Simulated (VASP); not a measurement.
MgAl2Ge2:

```
CELL_PARAMETERS angstrom
4.09356 0.00000 0.00000
-2.04678 3.54512 0.00000
0.00000 0.00000 6.75412
ATOMIC_POSITIONS crystal
Ge 0.33333 0.66667 0.24305
Ge 0.66667 0.33333 0.75695
Al 0.33333 0.66667 0.63241
Al 0.66667 0.33333 0.36759
Mg 0.00000 0.00000 0.00000
```

The cell comes from a database or a generator and needn't be the stable form of this composition.

| Property | Result |
| --- | --- |
| Program | VASP 6.6.1 |
| Task | single point |
| Functional | PBE |
| Potentials or basis | VASP PAW PBE potentials, release 64 (Ge_d, Al, Mg) |
| Cutoff | 520 eV |
| k mesh | 8 × 8 × 4 |
| Occupations | fermi-dirac, width 0.05 eV |
| Spin | no spin polarisation |

On this cell: pressure 2.0 GPa; largest force 0.297 eV/Å; band gap on the k mesh none (metal or under the smearing width).

The same run follows on a disturbed copy (atoms moved at random, drawn with an rms of 0.05 Å):

```
Ge Al Mg
1.0
     4.09356    0.00000    0.00000
    -2.04678    3.54512    0.00000
     0.00000    0.00000    6.75412
Ge Al Mg
2 2 1
Direct
  0.32998 0.67209 0.24211
  0.68839 0.34576 0.75343
  0.32874 0.66473 0.63148
  0.66197 0.33284 0.36785
  0.00464 0.99838 0.00129
```

Question: What does the disturbed cell give?

Answer: The energy (extrapolated to zero smearing) moves by +8.6 meV/atom; pressure 2.3 GPa; largest force 0.883 eV/Å; band gap on the k mesh none (metal or under the smearing width).

Forces in eV/Å, atoms in the order of the input:
```
Ge   0.079 -0.166 -0.294
Ge  -0.617 -0.411  0.480
Al   0.587  0.376 -0.084
Al  -0.020  0.140 -0.058
Mg  -0.029  0.061 -0.043
```

Stress tensor (GPa, compression positive):
```
 2.74  0.79 -0.63
 0.79  2.09 -0.24
-0.63 -0.24  2.00
```

Of two timed runs behind this (PBE single point; inputs of 5 atoms), the shorter needed 56 s of wall time and the longer 3.2 min, on one MPI rank of Intel Xeon 6975P-C (Granite Rapids). Launch command: `mpirun -np 1 vasp_std > vasp.out`. The hosts were shared, so the times are rough.
